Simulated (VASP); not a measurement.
Write the native input for VASP 6.6.1 that does the following.

* Task: single point
* Functional: PBEsol
* Potentials or basis: VASP PAW PBE potentials, release 64 (Al, N)
* Cutoff: 520 eV
* k mesh: 10 × 10 × 1
* Occupations: gaussian, width 0.1 eV
* Spin: no spin polarisation
* Dipole correction: yes
* Further INCAR settings: ALGO = Fast; EDIFF = 1e-06; NBANDS = 16

The structure of Al4N lies in POSCAR:

```
Al4N
1.0
    2.8394270044      0.0000000000      0.0000000000
    0.0000000000      2.8394270044      0.0000000000
    0.0000000000      0.0000000000     25.0233342686
Al N
4 1
Direct
    0.5000000000      0.5000000000      0.3396829498
    0.0000000000      0.0000000000      0.4199191833
    0.5000000000      0.5000000000      0.5019935582
    0.0000000000      0.0000000000      0.5858176900
    0.5000000000      0.5000000000      0.5888464128
```

These files were run (other wordings do the same):

INCAR

```
SYSTEM = Al4N
ALGO = Fast ; DIPOL = 0.5 0.5 0.487
EDIFF = 1E-6 ; ENCUT = 520
GGA = PS ; IDIPOL = 3
ISIF = 2 ; ISMEAR = 0
LASPH = .True. ; LCHARG = .False.
LDIPOL = .True. ; LREAL = .False.
LWAVE = .False. ; NBANDS = 16
NELM = 100 ; PREC = Accurate
SIGMA = 0.1
```

KPOINTS

```
k-points
0
Gamma
  10 10 1
  0 0 0
```

Potentials or basis: VASP PAW PBE potentials, release 64 (Al, N).

The run is started by

```console
$ cat potpaw_PBE.64/Al/POTCAR potpaw_PBE.64/N/POTCAR > POTCAR
$ mpirun -np 1 vasp_std > vasp.out
```

It gave:

```json
{
 "Largest force": "0.256 eV/Å",
 "Band gap on the k mesh": "none (metal or under the smearing width)"
}
```

Caveat: the PAW data sets were made with another functional, which shifts forces and pressure a little.

Wall time 96 s on 1 thread of AMD EPYC 7R43 64-Core Processor (Zen 3), on a shared host, peak memory 0.3 GiB.
